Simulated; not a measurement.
**TaNi2: what symmetry allows forces and stress to be**

```
CELL_PARAMETERS angstrom
-1.55477 1.55477 3.79227
1.55477 -1.55477 3.79227
1.55477 1.55477 -3.79227
ATOMIC_POSITIONS crystal
Ta 0.99622 0.99622 0.00000
Ni 0.33163 0.33163 0.00000
Ni 0.67215 0.67215 0.00000
```

These are results of DFT PBE, scalar-relativistic, plane waves, PAW, not measurements.

Cutoff 420 eV; k points 18×18×18 on the computed 3-atom cell (Γ-centred); Gaussian smearing, width 0.10 eV; no spin polarisation.

This distorted cell has space group I4mm, with 8 operations.

Task: Without a calculation: in which directions can each atom feel a force?

Result: A force must be left unchanged by every operation that keeps its atom in place, so it lies in the space that those operations leave fixed. Atoms that the group maps onto each other feel forces of one size.
```csv
atom,site symmetry,operations at the site,equivalent to atom,allowed force (Cartesian)
Ta1,4mm,8,1,"along (0.00, 0.00, 1.00)"
Ni2,4mm,8,2,"along (0.00, 0.00, 1.00)"
Ni3,4mm,8,3,"along (0.00, 0.00, 1.00)"
```

That leaves 3 independent force components of 9, tied by 1 condition that the forces sum to zero, so 2 remain. A relaxation in this cell that keeps the symmetry moves the atoms in these directions alone.

Task: And the stress tensor?

Result: It must be invariant under the point group, which leaves 2 independent components: yz, xz, xy vanish; xx = yy.

Task: Do the computed values obey this?

Result: Yes. Forces (eV/Å):
```
Ta1  0.000  0.000  0.708
Ni2  0.000  0.000  0.018
Ni3  0.000  0.000 -0.726
```

Stress (GPa, compression positive, xx yy zz yz xz xy): 18.68 18.68 26.78 0.00 0.00 0.00. The program imposes the same operations on density, forces and stress, so this confirms the analysis and is no independent test of the calculation.

Spin–orbit coupling is left out, which can shift energies with elements as heavy as these.

Timing: the PBE single point behind this (3 atoms in its input) needed 27 s of wall time on one thread (processor not recorded). The command was `dft run input.yaml --threads 1 --pin off --max-ram 2560MiB --backend cpu --events-out ev --progress --plain --runs-dir out`. The program was a development build.
